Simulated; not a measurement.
## Varying the input for CrAs

All trials start from this input:

```yaml
crystal:
  lattice:
    - [3.6301595279, 0.0, 0.0]
    - [-1.8150797639, 3.1438103709, 0.0]
    - [0.0, 0.0, 5.96808806]
  atoms:
    - { symbol: Cr, position: [0.0, 0.0, 0.0], spin: 3.0 }
    - { symbol: Cr, position: [0.0, 0.0, 0.5], spin: 3.0 }
    - { symbol: As, position: [0.33333333, 0.66666667, 0.25] }
    - { symbol: As, position: [0.66666667, 0.33333333, 0.75] }
basis:
  ecutwfc: 420
kpoints:
  mp_grid: { grid: [6, 6, 4] }
hamiltonian:
  xc: pbe
scf:
  occupations: { method: gaussian, width: 0.1 }
  lower_state_search: "off"
output:
  forces: true
  stress: true
  eigenvalues: true
  populations: true
magnetization:
  spin_polarized: true
```

Command:

```bash
dft run input.yaml --threads 1 --pin off --max-ram 1331MiB --backend cpu --events-out ev --progress --plain --runs-dir out
```

The run converges in 11 SCF iterations on 21 irreducible k-points: pressure -3.41 GPa, no gap, cell moment 5.51 μB.

These settings were drawn at random to show what each does; none of the numbers is a converged property of the crystal. Each trial's input is given as a difference from the reference's; energies are extrapolated to zero smearing where there is one, and pressure is positive in compression.

Problem. Trial 1:

```diff
 crystal:
   atoms:
-    - { symbol: Cr, position: [0.0, 0.0, 0.0], spin: 3.0 }
-    - { symbol: Cr, position: [0.0, 0.0, 0.5], spin: 3.0 }
-    - { symbol: As, position: [0.33333333, 0.66666667, 0.25] }
-    - { symbol: As, position: [0.66666667, 0.33333333, 0.75] }
+    - { symbol: Cr, position: [0.0, 0.0, 0.0], spin: 2.97 }
+    - { symbol: Cr, position: [0.0, 0.0, 0.5], spin: 2.97 }
+    - { symbol: As, position: [0.3333333333, 0.6666666667, 0.25], spin: -0.18 }
+    - { symbol: As, position: [0.6666666667, 0.3333333333, 0.75], spin: -0.18 }
-basis:
-  ecutwfc: 420
+basis: {}
```

How does this run end?

Solution. The run converges in 13 SCF iterations on 21 irreducible k-points: the reference's energy to 0.01 meV per atom, pressure -3.41 GPa, no gap, cell moment 5.51 μB.

Problem. Trial 2 (origin moved):

```diff
 crystal:
   atoms:
-    - { symbol: Cr, position: [0.0, 0.0, 0.0], spin: 3.0 }
-    - { symbol: Cr, position: [0.0, 0.0, 0.5], spin: 3.0 }
-    - { symbol: As, position: [0.33333333, 0.66666667, 0.25] }
-    - { symbol: As, position: [0.66666667, 0.33333333, 0.75] }
+    - { symbol: Cr, position: [0.856, 0.745, 0.899], spin: 2.97 }
+    - { symbol: Cr, position: [0.856, 0.745, 1.399], spin: 2.97 }
+    - { symbol: As, position: [1.1893333333, 1.4116666667, 1.149], spin: -0.18 }
+    - { symbol: As, position: [1.5226666667, 1.0783333333, 1.649], spin: -0.18 }
 basis:
-  ecutwfc: 420
+  ecutwfc: "14 Ha"
 kpoints:
-  mp_grid: { grid: [6, 6, 4] }
+  mp_grid: { kspacing: 1.2 }
+relax:
+  adjacent_minimum: "off"
+  f_tol: 0.01
+  max_steps: 10
+  cell: { fix: [shape] }
```

How does this run end?

Solution. The relaxation ends after 7 steps and 43 SCF iterations, 19.2 meV per atom in free energy under its start, at 16.11 Å³/atom: energy 77.9 meV per atom above the reference, pressure 0.00 GPa, no gap, cell moment 5.50 μB. It warns that the cutoff lies under the recommended one, 420 eV for these potentials.

Problem. Trial 3:

```diff
 crystal:
   atoms:
-    - { symbol: Cr, position: [0.0, 0.0, 0.0], spin: 3.0 }
-    - { symbol: Cr, position: [0.0, 0.0, 0.5], spin: 3.0 }
-    - { symbol: As, position: [0.33333333, 0.66666667, 0.25] }
-    - { symbol: As, position: [0.66666667, 0.33333333, 0.75] }
+    - { symbol: Cr, position: [0.0, 0.0, 0.0], spin: 2.97 }
+    - { symbol: Cr, position: [0.0, 0.0, 0.5], spin: 2.97 }
+    - { symbol: As, position: [0.3333333333, 0.6666666667, 0.25], spin: -0.18 }
+    - { symbol: As, position: [0.6666666667, 0.3333333333, 0.75], spin: -0.18 }
 kpoints:
-  mp_grid: { grid: [6, 6, 4] }
+  mp_grid: { grid: [3, 3, 1] }
 hamiltonian:
+  hubbard:
+    sites: [{ species: Cr, l: d, u_eff: 9.8 }]
+    projectors: ortho-atomic
 scf:
+  algorithm: density_mixing
+  max_iter: 75
```

How does this run end?

Solution. The run converges in 13 SCF iterations on 3 irreducible k-points: pressure 19.41 GPa, no gap, cell moment 7.27 μB. It warns that the count of filled bands differs between k-points. Under a U the state reached may not be the lowest.

Problem. Trial 4:

```diff
 crystal:
   atoms:
-    - { symbol: Cr, position: [0.0, 0.0, 0.0], spin: 3.0 }
-    - { symbol: Cr, position: [0.0, 0.0, 0.5], spin: 3.0 }
-    - { symbol: As, position: [0.33333333, 0.66666667, 0.25] }
-    - { symbol: As, position: [0.66666667, 0.33333333, 0.75] }
+    - { symbol: Cr, position: [0.0, 0.0, 0.0], spin: 2.97 }
+    - { symbol: Cr, position: [0.0, 0.0, 0.5], spin: 2.97 }
+    - { symbol: As, position: [0.3333333333, 0.6666666667, 0.25], spin: -0.18 }
+    - { symbol: As, position: [0.6666666667, 0.3333333333, 0.75], spin: -0.18 }
 basis:
+  xc_grid: 4
 kpoints:
-  mp_grid: { grid: [6, 6, 4] }
+  mp_grid: { kspacing: 0.66 }
```

How does this run end?

Solution. The run converges in 13 SCF iterations on 8 irreducible k-points: energy 7.43 meV per atom below the reference, pressure -3.40 GPa, no gap, cell moment 5.56 μB.

Problem. Trial 5 (volume scaled):

```diff
 crystal:
   lattice:
-    - [3.6301595279, 0.0, 0.0]
-    - [-1.8150797639, 3.1438103709, 0.0]
-    - [0.0, 0.0, 5.96808806]
+    - [3.4521675109, 0.0, 0.0]
+    - [-1.7260837554, 2.9896647626, 0.0]
+    - [0.0, 0.0, 5.6754639968]
   atoms:
-    - { symbol: Cr, position: [0.0, 0.0, 0.0], spin: 3.0 }
-    - { symbol: Cr, position: [0.0, 0.0, 0.5], spin: 3.0 }
-    - { symbol: As, position: [0.33333333, 0.66666667, 0.25] }
-    - { symbol: As, position: [0.66666667, 0.33333333, 0.75] }
+    - { symbol: Cr, position: [0.0, 0.0, 0.0], spin: 2.97 }
+    - { symbol: Cr, position: [0.0, 0.0, 0.5], spin: 2.97 }
+    - { symbol: As, position: [0.3333333333, 0.6666666667, 0.25], spin: -0.18 }
+    - { symbol: As, position: [0.6666666667, 0.3333333333, 0.75], spin: -0.18 }
 basis:
-  ecutwfc: 420
+  ecutwfc: "32 Ry"
 kpoints:
-  mp_grid: { grid: [6, 6, 4] }
+  mp_grid: { grid: [1, 1, 3], shift: [0.5, 0.5, 0] }
 scf:
-  occupations: { method: gaussian, width: 0.1 }
+  occupations: { method: tetrahedron }
```

What happens?

Solution. The run converges in 15 SCF iterations on 2 irreducible k-points: energy 279 meV per atom below the reference, pressure 11.58 GPa, largest force 1.112 eV/Å, gap on the sampled k-points 0.14 eV (the reference is a metal, so it comes from the sampling or the changed settings), cell moment 4.00 μB. It warns that the printed bands weren't solved further after the SCF; that the state wasn't tested for a lower one; that the mesh lowers the symmetry; that forces and stress under tetrahedra may miss the energy's slope.

Problem. Trial 6:

```diff
 crystal:
   atoms:
-    - { symbol: Cr, position: [0.0, 0.0, 0.0], spin: 3.0 }
-    - { symbol: Cr, position: [0.0, 0.0, 0.5], spin: 3.0 }
-    - { symbol: As, position: [0.33333333, 0.66666667, 0.25] }
-    - { symbol: As, position: [0.66666667, 0.33333333, 0.75] }
+    - { symbol: Cr, position: [0.0, 0.0, 0.0], spin: 2.97 }
+    - { symbol: Cr, position: [0.0, 0.0, 0.5], spin: 2.97 }
+    - { symbol: As, position: [0.3333333333, 0.6666666667, 0.25], spin: -0.18 }
+    - { symbol: As, position: [0.6666666667, 0.3333333333, 0.75], spin: -0.18 }
 scf:
+  n_extra_bands: -2
+  max_iter: 78
```

How does this run end?

Solution. The program refuses the input:

```text
Error: YAML parse error: error: line 20 column 18: invalid u64
```

Problem. Trial 7:

```diff
 crystal:
   atoms:
-    - { symbol: Cr, position: [0.0, 0.0, 0.0], spin: 3.0 }
-    - { symbol: Cr, position: [0.0, 0.0, 0.5], spin: 3.0 }
-    - { symbol: As, position: [0.33333333, 0.66666667, 0.25] }
-    - { symbol: As, position: [0.66666667, 0.33333333, 0.75] }
+    - { symbol: Cr, position: [0.0, 0.0, 0.0], spin: 2.97 }
+    - { symbol: Cr, position: [0.0, 0.0, 0.5], spin: 2.97 }
+    - { symbol: As, position: [0.3333333333, 0.6666666667, 0.25], spin: -0.18 }
+    - { symbol: As, position: [0.6666666667, 0.3333333333, 0.75], spin: -0.18 }
 kpoints:
-  mp_grid: { grid: [6, 6, 4] }
+  mp_grid: { kspacing: 0.4 }
```

What happens?

Solution. The run converges in 12 SCF iterations on 10 irreducible k-points: energy 4.64 meV per atom below the reference, pressure -3.97 GPa, no gap, cell moment 5.42 μB.

Problem. Trial 8 (atoms moved):

```diff
 crystal:
   atoms:
-    - { symbol: Cr, position: [0.0, 0.0, 0.0], spin: 3.0 }
-    - { symbol: Cr, position: [0.0, 0.0, 0.5], spin: 3.0 }
-    - { symbol: As, position: [0.33333333, 0.66666667, 0.25] }
-    - { symbol: As, position: [0.66666667, 0.33333333, 0.75] }
+    - { symbol: Cr, position: [0.004502296, 0.0223643199, -0.0101448299], spin: 2.97 }
+    - { symbol: Cr, position: [0.0281052887, 0.0142239813, 0.5133370581], spin: 2.97 }
+    - { symbol: As, position: [0.3206459187, 0.6045934857, 0.273238262], spin: -0.18 }
+    - { symbol: As, position: [0.6403815593, 0.3217468205, 0.7566560065], spin: -0.18 }
 basis:
-  ecutwfc: 420
+  ecutwfc: "17 Ry"
+  precision: f64
 kpoints:
-  mp_grid: { grid: [6, 6, 4] }
+  mp_grid: { grid: [3, 3, 1] }
 scf:
+  n_extra_bands: 5
+  convergence: { dr2_threshold: "1e-12 eV" }
```

What does the program give?

Solution. The run converges in 22 SCF iterations on 5 irreducible k-points: energy 2.37 eV per atom above the reference, pressure -5.50 GPa (unreliable at so low a cutoff), largest force 1.484 eV/Å (unreliable too), no gap, cell moment 4.67 μB. It warns that the cutoff lies under the recommended one, 420 eV for these potentials; that the bands leave little room for a larger moment.

Wall times with 4 atoms in the input, where recorded: PBE+U single point, 5.3 s; PBE single point (6 runs), 3.9 to 18 s each; PBE cell relaxation, 16 s. They ran on one thread (processor not recorded). The times give a sense of scale, and aren't a controlled comparison. The program was a development build.
